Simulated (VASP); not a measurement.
The system is CaNi2.

```
CELL_PARAMETERS angstrom
0.00000 3.56266 3.56266
3.56266 0.00000 3.56266
3.56266 3.56266 0.00000
ATOMIC_POSITIONS crystal
Ni 0.12500 0.12500 0.62500
Ni 0.12500 0.62500 0.12500
Ni 0.62500 0.12500 0.12500
Ni 0.12500 0.12500 0.12500
Ca 0.75000 0.75000 0.75000
Ca 0.50000 0.50000 0.50000
```

The cell is a database's computed one.

```yaml
Program: VASP 6.6.1
Task: relaxation of cell and atoms
Functional: vdW-DF2
Potentials_or_basis: VASP PAW PBE potentials, release 64 (Ni, Ca_sv)
Cutoff: 600 eV
k_mesh: 7 × 7 × 7
Occupations: fermi-dirac, width 0.05 eV
Spin: collinear spin, ferromagnetic start
Starting_moments: "[1.0, 1.0, 1.0, 1.0, 0.0, 0.0] μB"
```

At the start: pressure 9.0 GPa; volume 15.07 Å³/atom.

Question: Where does the relaxation end?

Answer: Over 3 steps the energy falls by 38.2 meV/atom and the volume is 16.53 Å³/atom (+9.7 %); space group Fd-3m (No. 227, to 0.05 Å); moment 0.00 μB per cell.

The path:
```csv
step,energy change (eV),largest force (eV/Å),pressure (GPa),volume (Å³)
1,0.0000,0.0000,8.99,90.44
2,-0.2109,0.0000,-2.09,101.97
3,-0.2290,0.0000,0.00,99.20
```

Final structure:
```yaml
crystal:
  lattice:
    - [0.00000, 3.67421, 3.67421]
    - [3.67421, 0.00000, 3.67421]
    - [3.67421, 3.67421, 0.00000]
  atoms:
    - { symbol: Ni, position: [0.12500, 0.12500, 0.62500] }
    - { symbol: Ni, position: [0.12500, 0.62500, 0.12500] }
    - { symbol: Ni, position: [0.62500, 0.12500, 0.12500] }
    - { symbol: Ni, position: [0.12500, 0.12500, 0.12500] }
    - { symbol: Ca, position: [0.75000, 0.75000, 0.75000] }
    - { symbol: Ca, position: [0.50000, 0.50000, 0.50000] }
```

Caveat: the PAW data sets were made with another functional, which shifts forces and pressure a little.

Run time: the vdW-DF2 cell relaxation behind this (6 atoms in its input) needed 13 min on one MPI rank of Intel Xeon Platinum 8488C (Sapphire Rapids). The command was `mpirun -np 1 vasp_std > vasp.out`. The host was shared with other jobs, which can slow a run.
